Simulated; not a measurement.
# MnPt3: the cost of one run

Computed with an electronic-structure code (DFT PBE, PAW, plane waves, scalar-relativistic, unless a step's input says otherwise).

**1. The system as given**

It takes space group Pm-3m (No. 221, cubic). Conventional cell: a = 3.900 Å, b = 3.900 Å, c = 3.900 Å, α = 90.00°, β = 90.00°, γ = 90.00°. Mn (site symmetry m-3m) has 12 Pt at 2.76 Å as nearest neighbours. Pt (site symmetry 4/mmm) is surrounded by 4 Mn at 2.76 Å and 8 Pt at 2.76 Å.

Coordinates:

```cif
data_structure
_symmetry_space_group_name_H-M 'P 1'
_symmetry_Int_Tables_number 1
_cell_length_a 5.5154
_cell_length_b 5.5154
_cell_length_c 5.5154
_cell_angle_alpha 60.000
_cell_angle_beta 60.000
_cell_angle_gamma 60.000
_cell_volume 118.64
loop_
_atom_site_label
_atom_site_type_symbol
_atom_site_fract_x
_atom_site_fract_y
_atom_site_fract_z
_atom_site_occupancy
Mn1 Mn 0.00000 0.00000 0.00000 1
Mn2 Mn 0.50000 0.50000 0.50000 1
Pt1 Pt 0.00000 0.50000 0.50000 1
Pt2 Pt 0.50000 0.00000 0.00000 1
Pt3 Pt 0.00000 0.50000 0.00000 1
Pt4 Pt 0.50000 0.00000 0.50000 1
Pt5 Pt 0.00000 0.00000 0.50000 1
Pt6 Pt 0.50000 0.50000 0.00000 1
```

In tables a label like Pt8 counts atoms in the order of input.yaml; a structure file may count by element.

The first starts: parallel moments, plain SCF; opposed moments +-, plain SCF; no spin polarisation; spin on, no moments given (the program may seed its own), plain SCF. Further starts follow from what these give.

A plain SCF has the search for lower states switched off and ends at the first converged state. Ends within 0.2 meV/atom and 0.1 μB count as one state.

The total moment includes the space between the atomic spheres.

**2. Parallel moments, plain SCF**

The input, input.yaml:

```yaml
crystal:
  lattice:
    - [0.0, 3.9, 3.9]
    - [3.9, 0.0, 3.9]
    - [3.9, 3.9, 0.0]
  atoms:
    - { symbol: Mn, position: [0.0, 0.0, 0.0], spin: 4.5 }
    - { symbol: Mn, position: [0.5, 0.5, 0.5], spin: 4.5 }
    - { symbol: Pt, position: [0.0, 0.5, 0.5] }
    - { symbol: Pt, position: [0.5, 0.0, 0.0] }
    - { symbol: Pt, position: [0.0, 0.5, 0.0] }
    - { symbol: Pt, position: [0.5, 0.0, 0.5] }
    - { symbol: Pt, position: [0.0, 0.0, 0.5] }
    - { symbol: Pt, position: [0.5, 0.5, 0.0] }
magnetization:
  spin_polarized: true
hamiltonian:
  xc: pbe
  pseudopotentials: { kind: paw }
basis:
  ecutwfc: 420
kpoints:
  mp_grid: { grid: [5, 5, 5] }
scf:
  occupations: { method: fermi_dirac, width: 0.1 }
  lower_state_search: "off"
output:
  forces: true
  stress: true
  write_density: true
  write_potential: true
  elf: true
  volumetric_format: npy
```

Command:

```bash
$ dft run input.yaml --threads 2 --pin off --max-ram 5120MiB --backend cpu --events-out ev --progress --plain --runs-dir out
```

What time and memory should one allow on 2 threads of Intel Xeon Platinum 8259CL at 2.50GHz (Skylake/Cascade Lake), shared host?

About 13 s, with a peak of 0.61 GiB.
